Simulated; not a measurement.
Settings and field gradients in K₂NiPbN₆O₁₂

Cell: a structure deposited in the COD, taken as it stands.

Space group Fm-3 (No. 202); a = 10.5775 Å.

```csv
site,Wyckoff,site symmetry,x,y,z
K,8c,23.,0.2500,0.7500,0.2500
Ni,4a,m-3.,0.0000,0.0000,0.0000
Pb,4b,m-3.,0.5000,0.5000,0.5000
N,24e,mm2..,0.5000,0.8034,0.5000
O,48h,m..,0.5000,0.7421,0.6006
```

One atom of each set is listed; the run and its k-mesh use a cell of 22 atoms with edges of 7.48, 7.48, 7.48 Å.

Reference run. Computed with an electronic-structure code: DFT, PBE, plane waves and PAW, scalar-relativistic, collinear spin, 420 eV cutoff, Γ-centred 4×4×4 k-points, Fermi–Dirac smearing 0.02 eV. Start moments as typed (μB): 2 on each Ni, none on the rest.

It gives V_zz (10²¹ V/m²) O -18.57 (η 0.64), N -8.95 (η 0.21), among others. Each of these runs changes the input as listed (caps on SCF iterations aside):

A. scf.occupations.width: 0.02 → 0.15; scf.convergence.dr2_threshold: not typed → 1e-05
B. scf.initial_density.chi_scale: not typed → 0.0

Task: Which of these changes matter for the gradients?

Result: 

| run | O V_zz (η) | N V_zz (η) | largest change of a gradient tensor, all atoms | note |
| --- | --- | --- | --- | --- |
| A | -18.54 (0.65) | -8.90 (0.20) | 0.06 | converged |
| B | -18.57 (0.64) | -8.95 (0.21) | 0.00 | converged |

Run A moves them most, on N (V_zz from -8.95 to -8.90).

Run A changes scf.occupations, scf.convergence.dr2_threshold together, so the table can't tell their shares apart.

On the reference run: The largest force is 0.6 eV/Å, so the atoms aren't at the calculated equilibrium and relaxing them would move these values. All moments are parallel here, as the start or the cell imposes; many such compounds order antiparallel, where fields and spin densities carried over to other atoms largely cancel. The magnetic order is the one that the run reached from its start moments, not necessarily the measured one.

Time and hardware: 3 timed runs behind this (inputs of 22 atoms) took 48 to 50 s of wall time each, on one thread of Intel Xeon Platinum 8488C (Sapphire Rapids). Launch command: `dft run input.yaml --threads 1 --pin off --max-ram 3072MiB --backend cpu --events-out ev --progress --plain --runs-dir out`. The hosts were shared with other jobs. The program was a development build.
